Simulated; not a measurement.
**C₃N₄: where the heat goes in a short trajectory**

Method: DFT PBE, scalar-relativistic, plane waves, PAW. The runs took a 420 eV cutoff, a shifted (0.5, 0.0, 0.0 steps) 2×3×3 mesh and Fermi–Dirac smearing (0.026 eV). The mesh is coarse. No spin polarisation.

28 atoms start on the lattice sites below (V = 174.4 Å³, 1.00 times the source cell's; static pressure -0.13 GPa, largest force component 0.03 eV/Å) with velocities drawn for 300 K; Langevin thermostat aiming at the same temperature, fixed cell, 196 steps of 2 fs.

```xyz
28
Lattice="0.0000 0.0000 -4.8440 3.2238 -5.5838 0.0000 -6.4476 0.0000 0.0000" Properties=species:S:1:pos:R:3 pbc="T T T"
C    -0.1555   -2.2620   -0.6055
C    -0.1555   -2.2620   -3.0275
C    -1.1871   -4.5875   -0.6055
C    -1.1871   -4.5875   -3.0275
C     1.3426   -4.3181   -0.6055
C     1.3426   -4.3181   -3.0275
C    -3.0683   -3.3218   -1.8165
C    -3.0683   -3.3218   -4.2385
C    -2.0367   -0.9963   -1.8165
C    -2.0367   -0.9963   -4.2385
C    -4.5664   -1.2657   -1.8165
C    -4.5664   -1.2657   -4.2385
N    -5.2763   -1.6557   -0.6055
N    -5.2763   -1.6557   -3.0275
N    -2.3756   -3.7416   -0.6055
N    -2.3756   -3.7416   -3.0275
N    -2.0195   -0.1865   -0.6055
N    -2.0195   -0.1865   -3.0275
N     2.0525   -3.9281   -1.8165
N     2.0525   -3.9281   -4.2385
N    -0.8482   -1.8422   -1.8165
N    -0.8482   -1.8422   -4.2385
N    -1.2043   -5.3973   -1.8165
N    -1.2043   -5.3973   -4.2385
N     0.0000   -3.7225   -0.6055
N     0.0000   -3.7225   -3.0275
N    -3.2238   -1.8613   -1.8165
N    -3.2238   -1.8613   -4.2385
```

| t (fs) | T (K) | kinetic energy (meV/atom) | potential energy over the first frame (meV/atom) | P with the kinetic part (GPa) |
| --- | --- | --- | --- | --- |
| 0.0 | 289 | 37.4 | 0.0 | 0.51 |
| 28.0 | 244 | 31.6 | 24.0 | 1.51 |
| 56.0 | 289 | 37.4 | 27.0 | 1.42 |
| 84.0 | 258 | 33.4 | 41.6 | 1.43 |
| 112.0 | 241 | 31.1 | 42.8 | 2.42 |
| 140.0 | 336 | 43.5 | 42.3 | 1.90 |
| 168.0 | 372 | 48.1 | 41.3 | 1.80 |
| 196.0 | 277 | 35.8 | 42.0 | 2.11 |
| 224.0 | 312 | 40.4 | 36.5 | 1.78 |
| 252.0 | 283 | 36.6 | 41.0 | 2.42 |
| 280.0 | 323 | 41.8 | 32.6 | 1.81 |
| 308.0 | 264 | 34.1 | 31.3 | 1.11 |
| 336.0 | 199 | 25.8 | 40.2 | 2.49 |
| 364.0 | 252 | 32.6 | 31.3 | 1.27 |
| 392.0 | 318 | 41.1 | 32.9 | 1.48 |

T counts 3N degrees of freedom. Means over every step of the second half, not only the rows shown: T = 280 K, kinetic energy 36.3 meV/atom, potential energy 35.8 meV/atom, P = 1.83 GPa.

Problem. Does the potential energy follow equipartition for harmonic vibrations?

Solution. In a harmonic crystal each vibration holds as much potential as kinetic energy on average; T is counted on all 3N degrees of freedom here, and the thermostat also drives the centre of mass, which has no potential energy, so the share is (N − 1)/N of the kinetic energy, 35.0 meV/atom. The run has 35.8, a ratio of 1.02. That is near one, as for a crystal vibrating about its sites. So short a run gives a rough mean.

Problem. Split the rise of pressure into the kinetic part and the rest. Can a thermal Grüneisen parameter be estimated?

Solution. The program counts the kinetic part as N k_B T/V = 0.62 GPa. The pressure lies 1.96 GPa over the static one in all, so the forces add 1.33 GPa. For a harmonic mode with ω ∝ V^(−γ) and an amplitude that scales with the cell, the forces add (2γ − 2/3)U/V, which needs no equipartition; when U equals the kinetic energy K, this and the kinetic part 2K/(3V) sum to the Mie–Grüneisen γE_th/V. With U = N × 35.8 meV, γ = 1/3 + V ΔP_forces/(2U) = 1.06, for harmonic vibrations a mean over the modes weighted by their potential energy, for uniform scaling of the cell (in a layered or otherwise anisotropic crystal this differs from γ under hydrostatic pressure). Most solids fall between 1 and 3, and tetrahedral, framework and layered ones often lower; anharmonic motion and pressure swings in a cell of 28 atoms make this value uncertain by tenths or more.

Cost: 1 run of about 44 core-minutes (earlier runs that led there not counted), on Arm Neoverse V1 (shared hosts).